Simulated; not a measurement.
# Mg3ZnO4: the cell at several levels of theory

Cell and atoms of Mg3ZnO4 built on the database structure prototype are relaxed in turn with PBE, r2SCAN and PBEsol.

The runs shown are made with an electronic-structure code. PAW datasets, plane waves, zero pressure. Calculated at 0 K for a non-magnetic cell.

## Step 1: The system as given

The symmetry is Pm-3m (No. 221, cubic); a = 4.280 Å in the conventional setting, 9.80 Å³ an atom. Around Mg lie 6 O at 2.14 Å; around Zn lie 6 O at 2.14 Å; around O lie 4 Mg at 2.14 Å and 2 Zn at 2.14 Å; around O lie 6 Mg at 2.14 Å.

Structure file:

Space group Pm-3m (No. 221). a = 4.280 Å, b = 4.280 Å, c = 4.280 Å, α = 90.00°, β = 90.00°, γ = 90.00°
```tsv
atom	site	symmetry	x	y	z
Mg	3c	4/mm.m	0.0000	0.5000	0.5000
Zn	1a	m-3m	0.0000	0.0000	0.0000
O	3d	4/mm.m	0.5000	0.0000	0.0000
O	1b	m-3m	0.5000	0.5000	0.5000
```

## Step 2: Relaxing with PBE

input.yaml

```yaml
crystal:
  lattice:
    - [4.28007775, 0.0, 0.0]
    - [0.0, 4.28007775, 0.0]
    - [0.0, 0.0, 4.28007775]
  atoms:
    - { symbol: Mg, position: [0.0, 0.5, 0.5] }
    - { symbol: Mg, position: [0.5, 0.0, 0.5] }
    - { symbol: Mg, position: [0.5, 0.5, 0.0] }
    - { symbol: Zn, position: [0.0, 0.0, 0.0] }
    - { symbol: O, position: [0.5, 0.0, 0.0] }
    - { symbol: O, position: [0.5, 0.5, 0.5] }
    - { symbol: O, position: [0.0, 0.0, 0.5] }
    - { symbol: O, position: [0.0, 0.5, 0.0] }
kpoints:
  mp_grid: { grid: [6, 6, 6] }
hamiltonian:
  xc: pbe
scf:
  occupations: { method: fermi_dirac, width: 0.02 }
relax:
  f_tol: 0.005
  cell: {}
```

Command:

```bash
> dft run input.yaml --threads 4 --pin off --max-ram 6451MiB --backend cpu --events-out ev --progress --plain --runs-dir out
```

Output:

```text
Warning: RAYON_NUM_THREADS=4 ignored (pool sized by the plan → 4); use --threads N
Engine: dft, x86_64-unknown-linux-gnu
Pseudopotentials: kind: paw
Pseudopotential: Mg, paw, valence charge 10, recommended cutoff 420 eV (normal), Mg.paw
Pseudopotential: Zn, paw, valence charge 12, recommended cutoff 420 eV (normal), Zn.paw
Pseudopotential: O, paw, valence charge 6, recommended cutoff 420 eV (normal), O.paw
Functional definition: PBE
  parameter kappa = 0.804
  parameter beta = 0.06672455060314922
  exchange = pbe_x(kappa = kappa, mu = beta*pi^2/3)
  correlation = pbe_c(beta = beta)
Crystal: 8 atoms, lattice volume = 78.407 Å³
Basis set: ecut = 420 eV, 1551 PW (Γ), exchange–correlation on 60×60×60 points (8 copies of the dense FFT grid, shifted against one another)
Bands: 41, of which v1, the nominal top of the filled ones, is band 33 counted from 1 (32 counted from 0)
Symmetry: 48 space group operations
Space group: Pm-3m (ITA 221), of the structure as read, at distance tolerance 4.3e-5 Å
k-points: 20 of 216
Non-local potential: Mg, projectors of the file, l = 0: 3, l = 1: 2, l = 2: 1
Non-local potential: Zn, projectors of the file, l = 0: 2, l = 1: 2, l = 2: 3, l = 3: 1
Non-local potential: O, projectors of the file, l = 0: 2, l = 1: 2, l = 2: 1
PAW form: soft (Blöchl's): semilocal exchange-correlation on the pseudo side does not see the compensation charge
PAW one-centre angular grid: Mg, 110 points (default); XC on 64 Gauss nodes
PAW one-centre angular grid: Zn, 590 points (default); XC on 64 Gauss nodes
PAW one-centre angular grid: O, 110 points (default); XC on 64 Gauss nodes
Initial density: superposition of atomic densities (neutral atoms: chi_scale 0, normalization atom), corrected by the library's trained network
Initial wavefunctions: pseudopotential atomic-orbital guess
Functional: x = pbe(κ = 0.804, μ = 0.2195149727645171), c = pbe(β = 0.06672455060314922)
SCF iter   1: F=—  HF=-11368.996716 eV  |F-HF|=—  |Δ(HF+E_count)|=         —  Δρ=1.28e-3  dr2=6.75e-4  ethr=1.77e-3  ⟨swp⟩=6.1  Hψ=3427  notcnv=0  defer=1
preconditioner: auto → Resta (q_TF=auto, 2.651 Å⁻¹)  ε∞=4.4  [insulator: Δε(μ)=2.120 eV  Ē_g=14.815 eV  σ=0.020 eV  W_gap=1.00  n_scr=26 (ndim 8)  ℏωp=27.2 eV  f_vac=0.000  D(μ)=0.00/eV (n_scr^D=0)  ε∞_Penn≈4.4]
SCF iter   2: F=—  HF=-11368.996466 eV  |F-HF|=—  |Δ(HF+E_count)|=   2.50e-4  Δρ=4.03e-4  dr2=1.42e-4  ethr=1.02e-6  ⟨swp⟩=2.2  Hψ=1678  notcnv=0  defer=25
SCF iter   3: F=—  HF=-11368.996584 eV  |F-HF|=—  |Δ(HF+E_count)|=   1.18e-4  Δρ=3.36e-4  dr2=7.61e-5  ethr=2.16e-7  ⟨swp⟩=2.0  Hψ=1081  notcnv=0  defer=25
SCF iter   4: F=—  HF=-11368.995167 eV  |F-HF|=—  |Δ(HF+E_count)|=   1.42e-3  Δρ=7.59e-5  dr2=6.12e-6  ethr=1.15e-7  ⟨swp⟩=2.2  Hψ=1342  notcnv=0  defer=25
SCF iter   5: F=—  HF=-11368.995167 eV  |F-HF|=—  |Δ(HF+E_count)|=   2.48e-7  Δρ=2.78e-5  dr2=1.13e-6  ethr=9.27e-9  ⟨swp⟩=2.0  Hψ=1108  notcnv=0  defer=25
SCF iter   6: F=-11368.995166 eV  HF=-11368.995166 eV  |F-HF|=5.33e-8  |Δ(HF+E_count)|=   2.64e-7  Δρ=7.93e-6  dr2=8.08e-8  ethr=1.52e-10  ⟨swp⟩=3.0  Hψ=3219  notcnv=0
SCF 1 converged in 6 iterations: F = -11368.995166 eV  dr2 = 8.08e-8
relax step   1: F+E_penalty+E_count = -11368.99516620 eV  Δ(F+E_penalty+E_count) = +0.000e0 eV  max|allowed force component| = 3.780e-29 eV/Å  Δτ_max = 0.0000 Å  P = -0.509 GPa  Ω = 78.407 Å³  (6 SCF iters, dr2 threshold 1.00e-7 eV, accepted)
Crystal: 8 atoms, lattice volume = 78.281 Å³
Initial density: handed on by an earlier stage of this run
Initial wavefunctions: those handed on with the density
iter 1 solved again at ethr=3.07e-8 eV; its pass at ethr=3.10e-3 eV (dr2=2.03e-5 eV) is discarded
SCF iter   1: F=—  HF=-11368.997432 eV  |F-HF|=—  |Δ(HF+E_count)|=         —  Δρ=1.65e-4  dr2=1.71e-5  ethr=3.07e-8  ⟨swp⟩=2.0  Hψ=3465  notcnv=0
preconditioner: auto → Resta (q_TF=auto, 2.652 Å⁻¹)  ε∞=4.4  [insulator: Δε(μ)=2.131 eV  Ē_g=14.829 eV  σ=0.020 eV  W_gap=1.00  n_scr=26 (ndim 8)  ℏωp=27.2 eV  f_vac=0.000  D(μ)=0.00/eV (n_scr^D=0)  ε∞_Penn≈4.4]
SCF iter   2: F=—  HF=-11368.995992 eV  |F-HF|=—  |Δ(HF+E_count)|=   1.44e-3  Δρ=7.45e-5  dr2=4.18e-6  ethr=2.59e-8  ⟨swp⟩=2.0  Hψ=1474  notcnv=0
SCF iter   3: F=—  HF=-11368.995992 eV  |F-HF|=—  |Δ(HF+E_count)|=   5.95e-7  Δρ=3.41e-5  dr2=7.16e-7  ethr=6.33e-9  ⟨swp⟩=2.0  Hψ=1162  notcnv=0
iter 4 did not close the SCF: its close was put off for the readings that it lacked (scf_convergence_deferred on its scf_iter line)
SCF iter   4: F=-11368.995992 eV  HF=-11368.995992 eV  |F-HF|=5.60e-8  |Δ(HF+E_count)|=   1.93e-7  Δρ=1.36e-5  dr2=1.62e-7  ethr=1.08e-9  ⟨swp⟩=2.0  Hψ=1129  notcnv=0
iter 5 did not close the SCF: its close was put off for the readings that it lacked (scf_convergence_deferred on its scf_iter line)
SCF iter   5: F=-11368.995992 eV  HF=-11368.995992 eV  |F-HF|=1.14e-8  |Δ(HF+E_count)|=   3.23e-9  Δρ=4.05e-6  dr2=2.04e-8  ethr=2.46e-10  ⟨swp⟩=2.1  Hψ=1221  notcnv=0
SCF iter   6: F=-11368.995992 eV  HF=-11368.995992 eV  |F-HF|=8.37e-10  |Δ(HF+E_count)|=   4.01e-9  Δρ=1.32e-6  dr2=1.61e-9  ethr=3.09e-11  ⟨swp⟩=1.5  Hψ=2087  notcnv=0
SCF 2 converged in 6 iterations: F = -11368.995992 eV  dr2 = 1.61e-9
relax step   2: F+E_penalty+E_count = -11368.99599161 eV  Δ(F+E_penalty+E_count) = -8.254e-4 eV  max|allowed force component| = 1.271e-29 eV/Å  Δτ_max = 0.0000 Å  P = -0.253 GPa  Ω = 78.281 Å³  energy of the carried Pulay correction = +5.247e-4 eV  (6 SCF iters, dr2 threshold 6.47e-7 eV, accepted)
Crystal: 8 atoms, lattice volume = 78.156 Å³
iter 1 solved again at ethr=2.95e-8 eV; its pass at ethr=3.10e-3 eV (dr2=1.95e-5 eV) is discarded
SCF iter   1: F=—  HF=-11368.998036 eV  |F-HF|=—  |Δ(HF+E_count)|=         —  Δρ=1.62e-4  dr2=1.63e-5  ethr=2.95e-8  ⟨swp⟩=2.0  Hψ=3464  notcnv=0
preconditioner: auto → Resta (q_TF=auto, 2.652 Å⁻¹)  ε∞=4.4  [insulator: Δε(μ)=2.140 eV  Ē_g=14.843 eV  σ=0.020 eV  W_gap=1.00  n_scr=26 (ndim 8)  ℏωp=27.2 eV  f_vac=0.000  D(μ)=0.00/eV (n_scr^D=0)  ε∞_Penn≈4.4]
SCF iter   2: F=—  HF=-11368.996606 eV  |F-HF|=—  |Δ(HF+E_count)|=   1.43e-3  Δρ=7.28e-5  dr2=3.80e-6  ethr=2.46e-8  ⟨swp⟩=2.0  Hψ=1475  notcnv=0
SCF iter   3: F=—  HF=-11368.996606 eV  |F-HF|=—  |Δ(HF+E_count)|=   5.14e-7  Δρ=3.26e-5  dr2=6.39e-7  ethr=5.76e-9  ⟨swp⟩=2.0  Hψ=1162  notcnv=0
iter 4 did not close the SCF: its close was put off for the readings that it lacked (scf_convergence_deferred on its scf_iter line)
SCF iter   4: F=-11368.996605 eV  HF=-11368.996605 eV  |F-HF|=2.93e-8  |Δ(HF+E_count)|=   1.54e-7  Δρ=1.33e-5  dr2=1.36e-7  ethr=9.68e-10  ⟨swp⟩=2.0  Hψ=1133  notcnv=0
iter 5 did not close the SCF: its close was put off for the readings that it lacked (scf_convergence_deferred on its scf_iter line)
SCF iter   5: F=-11368.996605 eV  HF=-11368.996605 eV  |F-HF|=7.75e-9  |Δ(HF+E_count)|=   9.68e-9  Δρ=3.88e-6  dr2=1.75e-8  ethr=2.06e-10  ⟨swp⟩=2.2  Hψ=1265  notcnv=0
SCF iter   6: F=-11368.996605 eV  HF=-11368.996605 eV  |F-HF|=7.29e-10  |Δ(HF+E_count)|=   1.54e-9  Δρ=1.19e-6  dr2=1.34e-9  ethr=2.65e-11  ⟨swp⟩=2.0  Hψ=2447  notcnv=0
SCF 3 converged in 6 iterations: F = -11368.996605 eV  dr2 = 1.34e-9
relax step   3: F+E_penalty+E_count = -11368.99660544 eV  Δ(F+E_penalty+E_count) = -6.138e-4 eV  max|allowed force component| = 1.569e-29 eV/Å  Δτ_max = 0.0000 Å  P = +0.001 GPa  Ω = 78.156 Å³  energy of the carried Pulay correction = +1.041e-3 eV  (6 SCF iters, dr2 threshold 1.59e-7 eV, accepted)
Initial wavefunctions: pseudopotential atomic-orbital guess (no wavefunctions were taken with the density)
iter 1 solved again at ethr=9.96e-9 eV; its pass at ethr=3.10e-3 eV (dr2=6.58e-6 eV) is discarded
SCF iter   1: F=—  HF=-11368.997204 eV  |F-HF|=—  |Δ(HF+E_count)|=         —  Δρ=3.71e-5  dr2=2.58e-7  ethr=9.96e-9  ⟨swp⟩=3.2  Hψ=5889  notcnv=0
preconditioner: auto → Resta (q_TF=auto, 2.652 Å⁻¹)  ε∞=4.4  [insulator: Δε(μ)=2.139 eV  Ē_g=14.843 eV  σ=0.020 eV  W_gap=1.00  n_scr=26 (ndim 8)  ℏωp=27.2 eV  f_vac=0.000  D(μ)=0.00/eV (n_scr^D=0)  ε∞_Penn≈4.4]
SCF iter   2: F=—  HF=-11368.995773 eV  |F-HF|=—  |Δ(HF+E_count)|=   1.43e-3  Δρ=1.90e-5  dr2=8.76e-8  ethr=3.91e-10  ⟨swp⟩=3.1  Hψ=1879  notcnv=0
SCF iter   3: F=—  HF=-11368.995773 eV  |F-HF|=—  |Δ(HF+E_count)|=   3.82e-9  Δρ=1.19e-5  dr2=2.88e-8  ethr=1.33e-10  ⟨swp⟩=2.9  Hψ=1593  notcnv=0
SCF iter   4: F=—  HF=-11368.995773 eV  |F-HF|=—  |Δ(HF+E_count)|=   2.95e-8  Δρ=3.66e-6  dr2=4.77e-9  ethr=4.36e-11  ⟨swp⟩=2.0  Hψ=1477  notcnv=0
SCF iter   5: F=—  HF=-11368.995773 eV  |F-HF|=—  |Δ(HF+E_count)|=   3.48e-9  Δρ=1.52e-6  dr2=5.93e-10  ethr=7.22e-12  ⟨swp⟩=2.0  Hψ=1142  notcnv=0
SCF iter   6: F=-11368.995773 eV  HF=-11368.995773 eV  |F-HF|=2.36e-11  |Δ(HF+E_count)|=  3.57e-10  Δρ=2.60e-7  dr2=1.70e-11  ethr=1.00e-12  ⟨swp⟩=3.0  Hψ=3294  notcnv=0
SCF 4 converged in 6 iterations: F = -11368.995773 eV  dr2 = 1.70e-11
relax step   4: F+E_penalty+E_count = -11368.99577317 eV  Δ(F+E_penalty+E_count) = +8.323e-4 eV  max|allowed force component| = 7.918e-30 eV/Å  Δτ_max = 0.0000 Å  P = -0.021 GPa  Ω = 78.156 Å³  stress off target by 2.12e-2 GPa  SCF on the basis re-selected at this cell (its energy is not comparable with the rows above)  (6 SCF iters)
basis re-selected at this cell: Δ(F+E_penalty+E_count) = +8.323e-4 eV, ΔP = -0.022 GPa vs the last step (what re-selecting the basis moved, of the pressure what is left beyond the Pulay correction that the steps carried, after the strain that the cell walked since its last selection, with what the two solves' SCF thresholds leave and, on support functions, any second-order correction that the steps lacked; it is no measure of the basis error at this ecutwfc). This SCF's stress stands 2.12e-2 GPa from its target on what of the cell is left free (relax.cell.stress_tol is 5.00e-2 GPa) and its largest allowed force component is 7.92e-30 eV/Å (relax.f_tol is 5.00e-3 eV/Å): within both
SCF converged after 6 iterations
Free energy (F): -11368.995773 eV
Harris-Foulkes:  -11368.995773 eV  (|F-HF|=2.36e-11)
Internal energy: -11368.995773 eV  (E = F + TS)
E sigma→0 (E₀):  -11368.995773 eV
Fermi energy:    10.031389 eV
--- Per-component energies (eV) ---
  E_band       = -826.689623
  E_kinetic    = 1070.584052
  E_local      = -6618.875547  (includes V_loc(G=0)·N_el)
  E_nonlocal   = 1097.496793
  E_hartree    = 2402.275555
  E_xc         = -524.920200
  E_vxc        = -548.558028  (∫ρ·V_xc dr)
  E_paw        = -3342.652868  (= ΣΔE_a)
  E_vpaw       = -631.897184  (= ΣTr[D̂ρ^β])
  E_aug_tail   = 0.009268  (compensation charges beyond the density's cutoff)
  E_ewald      = -5452.912826
  E_smearing   = -0.000000  (= −TS)
  E_closure    = 0.000000  (closes the sum)
  Σ components = -11368.995773   (vs F -11368.995773, Δ=0.00e0)
--- Forces (eV/Å), atoms counted from 1 ---
  atom   1  Mg     0.00000000     0.00000000     0.00000000
  atom   2  Mg    -0.00000000     0.00000000     0.00000000
  atom   3  Mg     0.00000000     0.00000000     0.00000000
  atom   4  Zn    -0.00000000    -0.00000000     0.00000000
  atom   5  O     -0.00000000    -0.00000000     0.00000000
  atom   6  O      0.00000000     0.00000000     0.00000000
  atom   7  O      0.00000000     0.00000000     0.00000000
  atom   8  O      0.00000000     0.00000000     0.00000000
  max |Σ_I F_I| component: 2.80e-29 eV/Å
--- Stress (GPa, compression-positive) ---
       -0.021181      -0.000000       0.000000
       -0.000000      -0.021181       0.000000
        0.000000       0.000000      -0.021181
  P = ⅓ Tr σ = -0.0212 GPa (-0.212 kbar)
--- Relaxed structure (3 steps of the walk, 3 accepted, 1 SCFs on fresh bases) ---
  F+E_penalty+E_count = -11368.99577317 eV   max|allowed force component| = 7.918e-30 eV/Å   (the final SCF, on the basis selected at the relaxed cell)
  cell:  # Å, volume = 78.1563 Å³
    - [4.275511393665031, -4.413589455887415e-34, 8.024708101613482e-36]
    - [-1.845682863371101e-34, 4.275511393665031, 4.012354050806741e-36]
    - [8.024708101613482e-36, 4.012354050806741e-36, 4.275511393665031]
  atoms:
    - { symbol: Mg, position: [3.661909640285555e-39, 0.5, 0.5] }
    - { symbol: Mg, position: [0.5, 1.991163371081482e-38, 0.5] }
    - { symbol: Mg, position: [0.5, 0.5, 1.8195113550082443e-38] }
    - { symbol: Zn, position: [3.661909821038885e-39, 8.925904794670723e-39, -7.438253968666359e-39] }
    - { symbol: O, position: [0.5, -2.288693490203675e-40, -6.522776559840241e-39] }
    - { symbol: O, position: [0.5, 0.5, 0.5] }
    - { symbol: O, position: [6.957628335882813e-38, -5.7217338386276063e-39, 0.5] }
    - { symbol: O, position: [6.225246406434662e-38, 0.5, -6.522776559840325e-39] }
```

It took 14 s on 4 threads of Intel Xeon at 2.50GHz (Skylake/Cascade Lake), shared host; peak memory 0.45 GiB.

The path of the relaxation:

| step | energy change (meV/atom) | largest force (eV/Å) | pressure (GPa) | volume (Å³/atom) |
| --- | --- | --- | --- | --- |
| 1 | 0.0 | 0.0000 | -0.51 | 9.801 |
| 2 | -0.1 | 0.0000 | -0.25 | 9.785 |
| 3 | -0.2 | 0.0000 | 0.00 | 9.770 |
| 4 | -0.1 | 0.0000 | -0.02 | 9.770 |

Step 4 solves the same cell on a plane-wave basis chosen anew, so the energy can jump there without a move.

The table lists every geometry solved, with passes on a fresh basis, whose energies don't compare exactly with the rows above.

|  | before | after | change |
| --- | --- | --- | --- |
| a (Å) | 4.280 | 4.276 | -0.11 % |
| volume (Å³/atom) | 9.801 | 9.770 | -0.32 % |
| shortest distance (Å) | 2.140 | 2.138 | -0.11 % |
| space group | Pm-3m | Pm-3m | same |

[end of part 1 of 3]
